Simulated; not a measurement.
**What moves the field gradients of MgF2 with indium replacing Mg?**

Cell of run 1: a supercell of MgF2 (space group Pa-3) built from a computed structure from the Materials Project (it need not be an observed phase), with all atoms left at the host's positions.

Space group R-3:H (No. 148); a = 7.0885, c = 17.3633 Å, γ = 120.00°.

| site | Wyckoff | site symmetry | x | y | z |
| --- | --- | --- | --- | --- | --- |
| In | 3b | -3. | 0.3333 | 0.6667 | 0.1667 |
| Mg2 | 3a | -3. | 0.0000 | 0.0000 | 0.0000 |
| Mg3 | 9d | -1 | 0.8333 | 0.6667 | 0.1667 |
| Mg4 | 9e | -1 | 0.5000 | 0.0000 | 0.0000 |
| F9 | 6c | 3. | 0.3333 | 0.6667 | 0.9967 |
| F10 | 6c | 3. | 0.6667 | 0.3333 | 0.1634 |
| F11 | 18f | 1 | 0.6199 | 0.5600 | 0.8900 |
| F12 | 18f | 1 | 0.9532 | 0.2266 | 0.0567 |

One atom of each set is listed; the run and its k-mesh use a cell of 24 atoms with edges of 7.09, 7.09, 7.09 Å.

Relaxed positions (PBE, cell held):

In (0.3333, 0.6667, 0.1667)
Mg2 (0.0000, 0.0000, 0.0000)
Mg3 (0.8333, 0.6667, 0.1667)
Mg4 (0.5000, 0.0000, 0.0000)
F9 (0.3333, 0.6667, 0.0031)
F10 (0.6667, 0.3333, 0.1622)
F11 (0.6213, 0.5689, 0.8906)
F12 (0.9564, 0.2316, 0.0573)

All runs are DFT with the program (plane waves and PAW, scalar-relativistic unless spin–orbit coupling is named, Γ-centred meshes, Fermi–Dirac smearing where given) in this cell, at cell charge +1.

Run 1: PBE, atoms at the host's positions; 420 eV, 3×3×3 k-points, smearing 0.01 eV.
Run 2: PBE, atoms relaxed; 420 eV, 3×3×3 k-points, smearing 0.01 eV.
Run 3: r2SCAN, at the relaxed atoms; 500 eV, 3×3×3 k-points, smearing 0.01 eV.

| run | In V_zz (η) | Mg3 V_zz (η) | F9 V_zz (η) | F10 V_zz (η) | F11 V_zz (η) |
| --- | --- | --- | --- | --- | --- |
| 1 | 10.33 (0.00) | 1.41 (0.35) | -4.19 (0.00) | -5.46 (0.00) | -6.98 (0.89) |
| 2 | ? | ? | ? | ? | ? |
| 3 | 9.31 (0.00) | 1.35 (0.08) | -3.51 (0.00) | -4.89 (0.00) | -7.06 (0.90) |

V_zz in 10²¹ V/m²; 5 of the 8 sets of like atoms are followed.

Question: Estimate the row of run 2.

Answer: In: 9.48 (0.00); Mg3: 1.38 (0.07); F9: -3.59 (0.00); F10: -4.97 (0.00); F11: -7.28 (0.93). It lies nearest to run 3, from whose tensors on these sites it differs by 0.33 at most (largest principal value of the difference, on F11). Taken one at a time, the positions of the atoms (as given or relaxed) move the tensors on these sites by up to 0.85 (largest principal value of the change, on In), the functional (r2SCAN with its higher cutoff) by 0.33 (F11). On Mg3 V_xx and V_yy change places between runs (or their axes turn by over 50°), so η hides a larger change.

The defect repeats with the cell of 24 atoms, so it feels its images: sites between two images don't show the values beside a lone defect, and zeros or small values of η there can come from the images' arrangement. F and Mg carry a gradient in the pure host already, so the values there aren't the defect's effect alone. A uniform background compensates the cell's charge. Without spin–orbit coupling (the program notes it for In) the gradients can shift by some per cent, and by up to a factor of two, as the program warns. The relaxation keeps the site symmetry -3 of the start, so the impurity can't leave its site; a start off the site could end lower. In run 1 the atoms aren't at the calculated equilibrium (largest force 0.90 eV/Å).

Run times: 3 timed runs behind this (inputs of 24 atoms) needed 14 to 31 s of wall time each, on one thread of Intel Xeon Platinum 8488C (Sapphire Rapids). Launch command: `dft run input.yaml --threads 1 --pin off --max-ram 3072MiB --backend cpu --events-out ev --progress --plain --runs-dir out`. The machines were shared with other jobs. The program was a development build.
